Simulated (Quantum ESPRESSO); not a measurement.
# Nb4Ir3 in Quantum ESPRESSO: work function with PBE

Aim: the work function of Nb4Ir3 with PBE.

Program: Quantum ESPRESSO 7.5. These are calculated values, not measurements. Logs are shortened: lines on timing, memory, paths and dates and some standing lists are left out, and cuts for length are marked.

## Step 1: Starting point

The cell holds a slab with vacuum, 7 atoms: a = 2.848 Å, b = 2.848 Å, c = 26.589 Å, α = 90.00°, β = 90.00°, γ = 90.00°.

## Step 2: Work function, PBE

Input file pw.in:

```
&CONTROL
  calculation = 'scf'
  prefix = 'pwscf'
  outdir = './tmp'
  pseudo_dir = './pseudo'
  tprnfor = .true.
  disk_io = 'low'
/
&SYSTEM
  ibrav = 0
  celldm(1) = 8
  nat = 7
  ntyp = 2
  ecutwfc = 82
  nbnd = 66
  occupations = 'smearing'
  smearing = 'fd'
  degauss = 0.00367493
/
&ELECTRONS
  conv_thr = 7d-09
  electron_maxstep = 150
  mixing_beta = 0.3
  mixing_mode = 'local-TF'
/
ATOMIC_SPECIES
Nb    92.9064 Nb.upf
Ir   192.2170 Ir.upf
CELL_PARAMETERS alat
  0.6727425003668   0.0000000000000   0.0000000000000
  0.0000000000000   0.6727425003668   0.0000000000000
  0.0000000000000   0.0000000000000   6.2807409909593
ATOMIC_POSITIONS crystal
Nb     0.5000000000    0.5000000000    0.2820715333
Ir     0.0000000000    0.0000000000    0.3547143556
Nb     0.5000000000    0.5000000000    0.4273571778
Ir     0.0000000000    0.0000000000    0.5000000000
Nb     0.5000000000    0.5000000000    0.5726428222
Ir     0.0000000000    0.0000000000    0.6452856444
Nb     0.5000000000    0.5000000000    0.7179284667
K_POINTS automatic
9 9 1 0 0 0
```

Input file pp_density.in:

```
&INPUTPP
  prefix = 'pwscf'
  outdir = './tmp'
  filplot = 'density.dat'
  plot_num = 0
/
&PLOT
  nfile = 1
  filepp(1) = 'density.dat'
  iflag = 3
  output_format = 6
  fileout = 'density.cube'
/
```

Input file pp_potential.in:

```
&INPUTPP
  prefix = 'pwscf'
  outdir = './tmp'
  filplot = 'potential.dat'
  plot_num = 11
/
&PLOT
  nfile = 1
  filepp(1) = 'potential.dat'
  iflag = 3
  output_format = 6
  fileout = 'potential.cube'
/
```

Input file pp_elf.in:

```
&INPUTPP
  prefix = 'pwscf'
  outdir = './tmp'
  filplot = 'elf.dat'
  plot_num = 8
/
&PLOT
  nfile = 1
  filepp(1) = 'elf.dat'
  iflag = 3
  output_format = 6
  fileout = 'elf.cube'
/
```

Potentials or basis: PseudoDojo 0.4.1 SR PBE standard.

Launch:

```console
$ OMP_NUM_THREADS=1 pw.x -in pw.in > pw.out
$ OMP_NUM_THREADS=1 pp.x -in pp_density.in > pp_density.out
$ OMP_NUM_THREADS=1 pp.x -in pp_potential.in > pp_potential.out
$ OMP_NUM_THREADS=1 pp.x -in pp_elf.in > pp_elf.out
```

pw.out:

```text
This program is part of the open-source Quantum ESPRESSO suite
     for quantum simulation of materials; please cite
[... 9 lines left out ...]
     --------------------
     sticks:   dense  smooth     PW     G-vecs:    dense   smooth      PW
     Sum         749     749    221               145941   145941   23129

     Using Slab Decomposition

     bravais-lattice index     =            0
     lattice parameter (alat)  =       8.0000  a.u.
     unit-cell volume          =    1455.3873 (a.u.)^3
     number of atoms/cell      =            7
     number of atomic types    =            2
     number of electrons       =       103.00
     number of Kohn-Sham states=           66
     kinetic-energy cutoff     =      82.0000  Ry
     charge density cutoff     =     328.0000  Ry
     scf convergence threshold =      7.0E-09
     mixing beta               =       0.3000
     number of iterations used =            8  local-TF  mixing
     Exchange-correlation= PBE
                           (   1   4   3   4   0   0   0)

     celldm(1)=   8.000000  celldm(2)=   0.000000  celldm(3)=   0.000000
     celldm(4)=   0.000000  celldm(5)=   0.000000  celldm(6)=   0.000000

     crystal axes: (cart. coord. in units of alat)
               a(1) = (   0.672743   0.000000   0.000000 )
               a(2) = (   0.000000   0.672743   0.000000 )
               a(3) = (   0.000000   0.000000   6.280741 )

     reciprocal axes: (cart. coord. in units 2 pi/alat)
               b(1) = (  1.486453  0.000000  0.000000 )
               b(2) = (  0.000000  1.486453  0.000000 )
               b(3) = (  0.000000  0.000000  0.159217 )

     PseudoPot. # 1 for Nb read from file:
     Nb.upf
     Pseudo is Norm-conserving + core correction, Zval = 13.0
     Generated using ONCVPSP code by D. R. Hamann
     Using radial grid of 1680 points,  6 beta functions with:
                l(1) =   0
                l(2) =   0
                l(3) =   1
                l(4) =   1
                l(5) =   2
                l(6) =   2

     PseudoPot. # 2 for Ir read from file:
     Ir.upf
     Pseudo is Norm-conserving + core correction, Zval = 17.0
     Generated using ONCVPSP code by D. R. Hamann
     Using radial grid of 1310 points,  8 beta functions with:
                l(1) =   0
                l(2) =   0
                l(3) =   1
                l(4) =   1
                l(5) =   2
                l(6) =   2
                l(7) =   3
                l(8) =   3

     atomic species   valence    mass     pseudopotential
     Nb               13.00    92.90640     Nb( 1.00)
     Ir               17.00   192.21700     Ir( 1.00)

     16 Sym. Ops., with inversion, found

   Cartesian axes

     site n.     atom                  positions (alat units)
         1        Nb     tau(   1) = (   0.3363713   0.3363713   1.7716182  )
         2        Ir     tau(   2) = (   0.0000000   0.0000000   2.2278690  )
         3        Nb     tau(   3) = (   0.3363713   0.3363713   2.6841197  )
         4        Ir     tau(   4) = (   0.0000000   0.0000000   3.1403705  )
         5        Nb     tau(   5) = (   0.3363713   0.3363713   3.5966212  )
         6        Ir     tau(   6) = (   0.0000000   0.0000000   4.0528720  )
         7        Nb     tau(   7) = (   0.3363713   0.3363713   4.5091227  )

     number of k points=    15  Fermi-Dirac smearing, width (Ry)=  0.0037
                       cart. coord. in units 2pi/alat
        k(    1) = (   0.0000000   0.0000000   0.0000000), wk =   0.0246914
        k(    2) = (   0.0000000   0.1651614   0.0000000), wk =   0.0987654
        k(    3) = (   0.0000000   0.3303229   0.0000000), wk =   0.0987654
        k(    4) = (   0.0000000   0.4954843   0.0000000), wk =   0.0987654
        k(    5) = (   0.0000000   0.6606457   0.0000000), wk =   0.0987654
        k(    6) = (   0.1651614   0.1651614   0.0000000), wk =   0.0987654
        k(    7) = (   0.1651614   0.3303229   0.0000000), wk =   0.1975309
        k(    8) = (   0.1651614   0.4954843   0.0000000), wk =   0.1975309
        k(    9) = (   0.1651614   0.6606457   0.0000000), wk =   0.1975309
        k(   10) = (   0.3303229   0.3303229   0.0000000), wk =   0.0987654
        k(   11) = (   0.3303229   0.4954843   0.0000000), wk =   0.1975309
        k(   12) = (   0.3303229   0.6606457   0.0000000), wk =   0.1975309
        k(   13) = (   0.4954843   0.4954843   0.0000000), wk =   0.0987654
        k(   14) = (   0.4954843   0.6606457   0.0000000), wk =   0.1975309
        k(   15) = (   0.6606457   0.6606457   0.0000000), wk =   0.0987654

     Dense  grid:   145941 G-vectors     FFT dimensions: (  32,  32, 300)

     Initial potential from superposition of free atoms

     starting charge     102.9902, renormalised to     103.0000

     negative rho (up, down):  1.768E-05 0.000E+00
     Starting wfcs are   70 randomized atomic wfcs

     Self-consistent Calculation

     iteration #  1     ecut=    82.00 Ry     beta= 0.30
     Davidson diagonalization with overlap
     ethr =  1.00E-02,  avg # of iterations =  3.2

     total energy              =   -1189.39047148 Ry
     estimated scf accuracy    <       7.87485793 Ry

     iteration #  2     ecut=    82.00 Ry     beta= 0.30
     Davidson diagonalization with overlap
     ethr =  7.65E-03,  avg # of iterations =  1.0

     total energy              =   -1189.15215936 Ry
     estimated scf accuracy    <       3.11455886 Ry

     iteration #  3     ecut=    82.00 Ry     beta= 0.30
     Davidson diagonalization with overlap
     ethr =  3.02E-03,  avg # of iterations =  1.4

     total energy              =   -1189.27866411 Ry
     estimated scf accuracy    <       0.43074431 Ry

     iteration #  4     ecut=    82.00 Ry     beta= 0.30
     Davidson diagonalization with overlap
     ethr =  4.18E-04,  avg # of iterations =  2.7

     total energy              =   -1189.26456748 Ry
     estimated scf accuracy    <       0.23050555 Ry

     iteration #  5     ecut=    82.00 Ry     beta= 0.30
     Davidson diagonalization with overlap
     ethr =  2.24E-04,  avg # of iterations =  2.1
[... 89 lines left out ...]
     iteration # 17     ecut=    82.00 Ry     beta= 0.30
     Davidson diagonalization with overlap
     ethr =  3.73E-09,  avg # of iterations =  1.7

     negative rho (up, down):  1.130E-05 0.000E+00

     total energy              =   -1189.27542660 Ry
     estimated scf accuracy    <       0.00000030 Ry

     iteration # 18     ecut=    82.00 Ry     beta= 0.30
     Davidson diagonalization with overlap
     ethr =  2.94E-10,  avg # of iterations =  3.3

     negative rho (up, down):  7.095E-06 0.000E+00

     total energy              =   -1189.27542664 Ry
     estimated scf accuracy    <       0.00000001 Ry

     iteration # 19     ecut=    82.00 Ry     beta= 0.30
     Davidson diagonalization with overlap
     ethr =  1.08E-11,  avg # of iterations =  5.8

     End of self-consistent calculation

          k = 0.0000 0.0000 0.0000 ( 18209 PWs)   bands (ev):

   -83.2634 -83.2634 -83.0338 -46.0447 -46.0447 -45.8222 -45.8182 -40.1067
   -40.1065 -39.9140 -39.9140 -39.9140 -39.9140 -39.8566 -39.7146 -39.7146
   -22.2348 -22.2343 -21.9920 -21.9399 -21.5516 -21.5516 -21.5516 -21.5516
   -21.3935 -21.3935 -21.3895 -21.3895   0.7552   1.3559   2.1916   3.2610
     3.5967   3.6560   3.7974   4.1765   4.3215   4.6127   6.5708   6.8446
     6.8446   6.8818   7.0652   7.0652   7.3958   7.4931   7.4931   7.7600
     7.8719   8.6553   8.7338   8.7667   8.8264   8.9589   9.2517  10.2031
    10.4188  10.9419  10.9419  11.2902  11.4570  11.4570  12.2758  12.3136
    12.3136  13.0110

          k = 0.0000 0.1652 0.0000 ( 18255 PWs)   bands (ev):

   -83.2621 -83.2621 -83.0325 -46.0319 -46.0319 -45.8085 -45.8053 -40.1047
   -40.1046 -39.9439 -39.9439 -39.9115 -39.9115 -39.8545 -39.7446 -39.7121
   -22.2211 -22.2208 -21.9757 -21.9290 -21.6682 -21.6682 -21.5416 -21.5416
   -21.5121 -21.5115 -21.3827 -21.3795   1.0777   1.6377   2.4172   3.4821
     3.8405   3.8408   4.0512   4.3187   4.5838   4.7731   6.5100   6.5392
     6.6286   6.9264   7.0752   7.3951   7.4119   7.4623   7.5929   7.8295
     8.1006   8.3946   8.4718   8.5868   8.6078   8.9554   9.2409   9.9772
    10.3062  10.5411  10.8120  11.1800  11.3470  11.5341  12.0433  12.0702
    12.5895  12.8322

          k = 0.0000 0.3303 0.0000 ( 18225 PWs)   bands (ev):

   -83.2588 -83.2588 -83.0292 -45.9994 -45.9994 -45.7736 -45.7727 -40.0997
   -40.0996 -40.0188 -40.0188 -39.9051 -39.9051 -39.8496 -39.8200 -39.7056
   -22.1867 -22.1867 -21.9587 -21.9575 -21.9317 -21.9000 -21.8111 -21.8035
   -21.5162 -21.5162 -21.3552 -21.3539   1.9328   2.3042   2.7925   3.9478
     4.1663   4.5911   4.6411   4.6864   4.8580   5.2971   6.1856   6.2055
     7.0666   7.0788   7.1259   7.1843   7.5122   7.6251   7.8699   7.9457
     7.9983   8.0655   8.1030   8.3322   8.3796   8.7300   9.1215   9.7247
     9.7949  10.6720  10.7233  11.5286  11.5293  11.6694  11.7797  11.9127
    12.1394  12.7982
[... 123 lines left out ...]
   -83.2444 -83.2444 -83.0146 -45.8570 -45.8570 -45.6260 -45.6241 -40.1403
   -40.1403 -40.0810 -40.0810 -40.0706 -40.0705 -39.9422 -39.8826 -39.8201
   -22.3753 -22.3753 -22.2380 -22.2357 -22.1561 -22.1561 -22.0475 -22.0474
   -22.0145 -22.0075 -21.7822 -21.7594   3.6344   3.7492   3.9812   4.1031
     4.2819   4.3628   4.5091   4.5639   4.7731   4.9638   5.3532   5.3589
     6.1314   6.2604   6.9429   7.3563   7.6097   7.9602   8.4054   8.9022
     9.1644   9.7086  10.1795  10.2881  10.5001  10.7874  10.9930  11.0368
    11.1410  11.3328  11.6641  11.8700  12.7853  13.1006  13.3566  13.4224
    13.9827  15.2511

          k = 0.6606 0.6606 0.0000 ( 18231 PWs)   bands (ev):

   -83.2419 -83.2419 -83.0122 -45.8331 -45.8331 -45.6008 -45.5994 -40.1354
   -40.1354 -40.1353 -40.1353 -40.0647 -40.0647 -39.9373 -39.9371 -39.8141
   -22.3483 -22.3483 -22.3458 -22.3458 -22.2127 -22.2111 -22.2044 -22.2005
   -22.0252 -22.0251 -21.7614 -21.7336   3.3006   3.3357   3.6712   3.8952
     3.9209   4.0574   4.1842   4.3476   4.4035   5.0534   5.0719   5.0913
     5.7257   6.9500   7.0576   7.9697   8.0380   8.6112   9.2502   9.4233
     9.7404  10.2030  10.2067  10.5772  10.6681  11.1351  11.4203  11.5318
    11.8264  12.2817  12.4625  12.8192  12.9449  14.1142  14.3418  14.4464
    14.7380  15.1570

     the Fermi energy is     9.0069 ev

!    total energy              =   -1189.27542663 Ry
     estimated scf accuracy    <          6.1E-09 Ry
     smearing contrib. (-TS)   =      -0.00563158 Ry
     internal energy E=F+TS    =   -1189.26979505 Ry

     The total energy is F=E-TS. E is the sum of the following terms:
     one-electron contribution =   -9964.27690951 Ry
     hartree contribution      =    5001.22332981 Ry
     xc contribution           =    -235.55693598 Ry
     ewald contribution        =    4009.34072063 Ry

     convergence has been achieved in  19 iterations

     Forces acting on atoms (cartesian axes, Ry/au):

     atom    1 type  1   force =     0.00000000    0.00000000    0.01114964
     atom    2 type  2   force =     0.00000000    0.00000000   -0.02478361
     atom    3 type  1   force =     0.00000000    0.00000000   -0.00280263
     atom    4 type  2   force =     0.00000000    0.00000000    0.00000000
     atom    5 type  1   force =     0.00000000    0.00000000    0.00280263
     atom    6 type  2   force =     0.00000000    0.00000000    0.02478361
     atom    7 type  1   force =     0.00000000    0.00000000   -0.01114964

     Total force =     0.038637     Total SCF correction =     0.000126

=------------------------------------------------------------------------------=
   JOB DONE.
=------------------------------------------------------------------------------=
```

Run time: 7.3 min. Hardware: 1 thread of Arm Neoverse V2, shared host; peak memory 0.53 GiB.

What came out:

- Free energy: -16180.9165 eV
- Largest force: 0.637 eV/Å
- Band gap on the k mesh: none (metal or under the smearing width)
- Work function of the upper face: 4.72 eV
- Work function of the lower face: 4.72 eV

Forces on the atoms (eV/Å):
```
Nb   0.000  0.000  0.287
Ir   0.000  0.000 -0.637
Nb   0.000  0.000 -0.072
Ir   0.000  0.000  0.000
Nb   0.000  0.000  0.072
Ir   0.000  0.000  0.637
Nb   0.000  0.000 -0.287
```

The run has no spin-orbit coupling, so splittings on Ir are missing.
